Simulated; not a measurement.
TiSi (Cmmm), symmetry broken, then relaxed

Level of theory: DFT PBEsol, scalar-relativistic, plane waves, PAW. Cutoff 420 eV, Γ-centred 10×10×8 k-points, Gaussian smearing of 0.15 eV. No spin polarisation. Energies are free energies at this smearing, counted from the undisturbed cell; pressure is positive in compression.

The undisturbed cell (relaxed at this level; it needn't be the usual structure):

```
Ti Si
1.0
     0.00000    3.60569    0.00000
    -3.79316    0.00000    0.00000
     0.00000    0.00000    4.13199
Ti Si
2 2
Cartesian
  0.0000 0.0000 0.2096
  0.0000 1.8028 2.2756
  -1.8966 0.0000 2.2758
  -1.8966 1.8028 0.2098
```

The atoms are displaced (Å, in the unstrained cell):

| atom | ux | uy | uz |
| --- | --- | --- | --- |
| Ti1 | 0.049 | 0.082 | -0.097 |
| Ti2 | -0.049 | -0.082 | 0.097 |
| Si3 | 0.070 | -0.094 | -0.184 |
| Si4 | -0.070 | 0.094 | 0.184 |

The atoms are then relaxed in that fixed cell.

Question: Does the relaxation return to the undisturbed structure?

Answer: Yes (up to a choice of domain or origin): same space group and volume, and an energy 0.0 meV/atom from it. The disturbance itself cost 126.5 meV/atom. The final space group reads Cmmm (tolerance 0.05 Å) and the volume changes by 0.00 %.

Final structure:

```
Ti Si
1.0
     0.00000    3.60569    0.00000
    -3.79316    0.00000    0.00000
     0.00000    0.00000    4.13199
Ti Si
2 2
Direct
  0.00000 0.00000 0.05075
  0.50000 0.00000 0.55075
  0.99999 0.50000 0.55073
  0.50001 0.50000 0.05077
```

The relaxation, step by step (energy from the first step):

| step | ΔE (meV/atom) | largest force component (eV/Å) | pressure (GPa) |
| --- | --- | --- | --- |
| 1 | 0.0 | 1.179 | n/a |
| 2 | -93.3 | 0.720 | n/a |
| 3 | -126.4 | 0.014 | n/a |
| 4 | -126.4 | 0.014 | n/a |
| 5 | -126.5 | 0.000 | n/a |

Frames along the relaxation (Å, eV/Å):

```xyz
4
Lattice="0.000 3.606 0.000 -3.793 0.000 0.000 0.000 0.000 4.132" Properties=species:S:1:pos:R:3:forces:R:3 pbc="T T T" step=1
Ti    0.049    0.082    0.112   -1.042   -0.903    1.179
Ti   -0.049    1.721    2.373    1.042    0.903   -1.178
Si   -1.827   -0.094    2.092   -0.935    0.823    0.923
Si   -1.966    1.896    0.393    0.935   -0.823   -0.924
4
Lattice="0.000 3.606 0.000 -3.793 0.000 0.000 0.000 0.000 4.132" Properties=species:S:1:pos:R:3:forces:R:3 pbc="T T T" step=2
Ti   -0.022    0.026    0.182    0.341   -0.151    0.076
Ti    0.022    1.777    2.304   -0.341    0.151   -0.076
Si   -1.881   -0.055    2.133   -0.091    0.476    0.720
Si   -1.912    1.857    0.352    0.090   -0.476   -0.720
4
Lattice="0.000 3.606 0.000 -3.793 0.000 0.000 0.000 0.000 4.132" Properties=species:S:1:pos:R:3:forces:R:3 pbc="T T T" step=3
Ti    0.000    0.000    0.209    0.003   -0.001    0.005
Ti    0.000    1.802    2.276   -0.003    0.001   -0.005
Si   -1.896   -0.001    2.272   -0.002    0.010    0.014
Si   -1.897    1.804    0.213    0.002   -0.010   -0.014
4
Lattice="0.000 3.606 0.000 -3.793 0.000 0.000 0.000 0.000 4.132" Properties=species:S:1:pos:R:3:forces:R:3 pbc="T T T" step=4
Ti    0.000    0.000    0.209    0.003   -0.001    0.005
Ti    0.000    1.802    2.276   -0.003    0.001   -0.005
Si   -1.896   -0.001    2.272   -0.002    0.010    0.014
Si   -1.897    1.804    0.213    0.002   -0.010   -0.014
4
Lattice="0.000 3.606 0.000 -3.793 0.000 0.000 0.000 0.000 4.132" Properties=species:S:1:pos:R:3:forces:R:3 pbc="T T T" step=5
Ti    0.000    0.000    0.210    0.000    0.000    0.000
Ti    0.000    1.803    2.276    0.000    0.000    0.000
Si   -1.897    0.000    2.276    0.000    0.000    0.000
Si   -1.897    1.803    0.210    0.000    0.000    0.000
```

Cost: 3 runs of about 7.9 core-minutes in all, on Intel Xeon Processor @ 2.50GHz (Skylake/Cascade Lake) (shared hosts).